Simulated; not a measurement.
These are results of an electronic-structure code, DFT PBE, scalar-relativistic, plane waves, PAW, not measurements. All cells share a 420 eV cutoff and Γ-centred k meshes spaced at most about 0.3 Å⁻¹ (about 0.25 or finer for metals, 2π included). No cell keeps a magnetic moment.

Temperature and zero-point effects are left out.

Compare these two cells of Cr3B4, each relaxed at this level.

1.

```
Cr B
1.0
     2.86425    0.00000    0.00000
    -1.43213    2.48051    0.00000
     0.00000    0.00000    8.42269
Cr B
3 4
Direct
  0.00000 0.00000 0.17130
  0.00000 0.00000 0.82870
  0.00000 0.00000 0.50000
  0.33333 0.66667 0.33942
  0.66667 0.33333 0.66058
  0.66667 0.33333 0.99927
  0.33333 0.66667 0.00073
```

2.

```
Cr B
1.0
     1.47449    0.85130    7.68699
    -1.47449    0.85130    7.68699
     0.00000   -1.70259    7.68699
Cr B
3 4
Direct
  0.12237 0.12237 0.12237
  0.87763 0.87763 0.87763
  0.00000 0.00000 0.00000
  0.39763 0.39763 0.39763
  0.73176 0.73176 0.73176
  0.60237 0.60237 0.60237
  0.26824 0.26824 0.26824
```

Question: Which is lower in energy, and by how much?

Answer: Cell 2 is lower, by 157 meV/atom. Cell 1 has space group P-3m1 (No. 164), 8.5 Å³/atom and no gap on its mesh; cell 2 has space group R-3m (No. 166), 8.3 Å³/atom and no gap. Counting B atoms around Cr (those within 1.25 times the shortest such distance or 1.15 times the sum of covalent radii, 1.27 where that leaves under three; a slash parts the counts of unlike sites), cell 1 has Cr 6/9 and cell 2 has Cr 6/12. Cell 1 and cell 2 both hold B–B nets. The denser one is the lower, and pressure would at first widen the difference. In cell 1, Cr on a site of symmetry 3m has 9 B at 2.18–2.20 Å; Cr on a site of symmetry -3m is surrounded by 6 B at 2.14 Å; B on its first site is surrounded by 6 Cr at 2.14–2.18 Å; 1 more site not described. In cell 2, Cr on a site of symmetry 3m has 6 B at 2.15–2.17 Å; around Cr on a site of symmetry -3m lie 12 B at 2.26–2.27 Å; B on its first site is surrounded by 3 B at 1.70 Å and 6 Cr at 2.17–2.26 Å; 1 more site not described. Both come from invented guesses. The lowest form computed isn't among them: it has space group Immm (No. 71), 8.0 Å³/atom, is reached from a cell as deposited in COD and lies 118 meV/atom below the best shown.

Cells relaxed within their symmetry can be saddle points. Some structure types and database cells were kept out of the candidates from the start, so a known form may be missing.
